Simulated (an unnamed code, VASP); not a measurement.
## One calculation of Ti2O, two programs

```xyz
3
Lattice="2.9708 0.0000 0.0000 -1.4854 2.5728 0.0000 0.0000 0.0000 4.8531" Properties=species:S:1:pos:R:3 pbc="T T T"
Ti    1.4854    0.8576    1.2966
Ti    0.0000    1.7152    3.5565
O     0.0000    0.0000    0.0000
```

Change from the starting cell: uniaxial strain along c, a, b and atoms relaxed: +1.0 %.

Alike in both runs: functional PBE; k mesh 18 × 18 × 10; occupations gaussian, width 0.1 eV; no spin polarisation.

The unnamed code relaxed the structure, and its values are those at the end. VASP's run is a single point on that final structure, the one shown.

```csv
,VASP,unnamed code
version,VASP 6.6.1,unnamed code
potentials or method,"VASP PAW PBE potentials, release 64 (Ti_sv, O)","scalar-relativistic, plane waves, PAW"
plane-wave cutoff (eV),520,420
valence electrons in the cell,30,30
```

The unnamed code gave:

| Item | Value |
| --- | --- |
| gap on the k mesh at the Fermi level (eV) | none |
| pressure (GPa) | -0.9 |
| rms of the force components (eV/Å) | 0.000 |

Task: Estimate VASP's values.

Result: gap on the k mesh at the Fermi level (eV): none; pressure (GPa): -0.7; rms of the force components (eV/Å): 0.019.

A gap of «none» marks a metal or a gap that the smearing closes. With one functional, cell and mesh, what is left measures potentials, basis and numerics. The unnamed code warned: «symmetry_narrowed_by_cell_relaxation».

Caveats: semilocal functionals often make such compounds metallic where correlation or magnetic order opens a gap, which also shifts bond lengths.
